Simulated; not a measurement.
## LaF$_{3}$: frozen-core PAW against all-electron methods

```
La F
1.0
    -1.88450    1.88450    3.28800
     1.88450   -1.88450    3.28800
     1.88450    1.88450   -3.28800
La F
1 3
Direct
  0.00000 0.00000 0.00000
  0.25000 0.75000 0.50000
  0.75000 0.25000 0.50000
  0.50000 0.50000 0.00000
```

Atom numbers follow the list: La1, F2, F3, F4.

The geometry is COD entry 1532322, unchecked; take it as a test cell.

No spin–orbit coupling, which matters for the heavy atoms here.

All numbers are computed: DFT, PBE, PAW with the program's default frozen-core files, scalar-relativistic; DFT, PBE, all-electron LAPW, scalar-relativistic.

For PAW: a Γ-centred 9×9×9 k mesh, Fermi–Dirac smearing of 0.01 eV, cutoff 420 eV, no spin polarisation. LAPW targets a basis error of 1 meV/atom. The runs share mesh, smearing and spin set-up. Plane-wave (PAW) pressures include the program's estimate of the Pulay term.

Stress and pressure are positive in compression.

Levels count from the top of the valence band.

PAW results:

| quantity | PAW |
| --- | --- |
| pressure (GPa) | 11.25 |
| stress xx (GPa) | 11.38 |
| stress zz (GPa) | 10.98 |
| band gap (eV) | 5.358 |
| highest filled level at M (eV) | -0.857 |
| lowest empty level at M (eV) | 5.530 |
| highest filled level at S0 (eV) | -0.318 |
| lowest empty level at S0 (eV) | 5.457 |
| highest filled level at Γ (eV) | -0.027 |
| lowest empty level at Γ (eV) | 5.704 |

(1) What does LAPW (all electrons) give for the same quantities?

## Answers

(1) 
```tsv
quantity	LAPW
pressure (GPa)	11.28
stress xx (GPa)	11.41
stress zz (GPa)	11.01
band gap (eV)	5.390
highest filled level at M (eV)	-0.857
lowest empty level at M (eV)	5.563
highest filled level at S0 (eV)	-0.317
lowest empty level at S0 (eV)	5.488
highest filled level at Γ (eV)	-0.027
lowest empty level at Γ (eV)	5.740
```

Of two timed runs behind this (inputs of 4 atoms), the shorter needed 22 s of wall time and the longer 35 s, on one thread of AMD EPYC 7R13 (Zen 3). Launch command: `dft run input.yaml --threads 1 --pin off --max-ram 3072MiB --backend cpu --events-out ev --progress --plain --runs-dir out`. The hosts were shared, and the program was a development build.
